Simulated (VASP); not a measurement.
Te2Pd:

```
CELL_PARAMETERS angstrom
4.03650 0.00000 0.00000
-2.01825 3.49571 0.00000
0.00000 0.00000 5.12620
ATOMIC_POSITIONS crystal
Te 0.33333 0.66667 0.25000
Te 0.66667 0.33333 0.75000
Pd 0.00000 0.00000 0.00000
```

```yaml
Program: VASP 6.6.1
Task: relaxation of cell and atoms
Functional: PBEsol
Dispersion: D3(BJ)
Potentials_or_basis: VASP PAW PBE potentials, release 64 (Te, Pd)
Cutoff: 350 eV
k_mesh: 12 × 12 × 8
Occupations: gaussian, width 0.1 eV
Spin: no spin polarisation
```

At the start: pressure -1.3 GPa; volume 24.11 Å³/atom.

Problem. Where does the relaxation end?

Solution. Over 20 steps the energy falls by 40.6 meV/atom and the volume is 22.71 Å³/atom (-5.8 %); space group P-3m1 (No. 164, to 0.05 Å).

The path:
```
step  energy change (eV)  largest force (eV/Å)  pressure (GPa)  volume (Å³)
   1              0.0000                0.7408           -1.25        72.33
   2             -0.0594                0.6420           -0.10        70.38
   3             -0.0998                0.3389            3.33        66.53
   4             -0.1166                0.0466            1.41        67.04
   5             -0.1167                0.0766            1.27        67.08
   6             -0.1206                0.0515            0.54        67.63
   7             -0.1217                0.0316           -0.13        68.16
   8             -0.1217                0.0327           -0.11        68.14
   9             -0.1218                0.0180           -0.04        68.13
  10             -0.1219                0.0029            0.04        68.11
  11             -0.1219                0.0032            0.00        68.13
  12             -0.1219                0.0028           -0.06        68.17
  13             -0.1219                0.0066            0.00        68.14
  14             -0.1219                0.0067           -0.01        68.13
  15             -0.1219                0.0072            0.00        68.13
  16             -0.1219                0.0066           -0.01        68.13
  17             -0.1219                0.0072            0.01        68.13
  18             -0.1219                0.0044           -0.01        68.13
  19             -0.1219                0.0022           -0.02        68.13
  20             -0.1219                0.0013           -0.01        68.12
```

Final structure:
```
Te Pd
1.0
     3.99090    0.00000    0.00000
    -1.99545    3.45623    0.00000
     0.00000    0.00000    4.93847
Te Pd
2 1
Direct
  0.33333 0.66667 0.27417
  0.66667 0.33333 0.72583
  0.00000 0.00000 0.00000
```

Caveat: the PAW data sets were made with another functional, which shifts forces and pressure a little; pairwise dispersion overbinds metals, which lowers pressure and volume.

Time and hardware: the PBEsol+D3(BJ) cell relaxation behind this (3 atoms in its input) took 8.1 min on one MPI rank of Intel Xeon Platinum 8488C (Sapphire Rapids). Command: `mpirun -np 1 vasp_std > vasp.out`. The host was shared, so the time is rough.
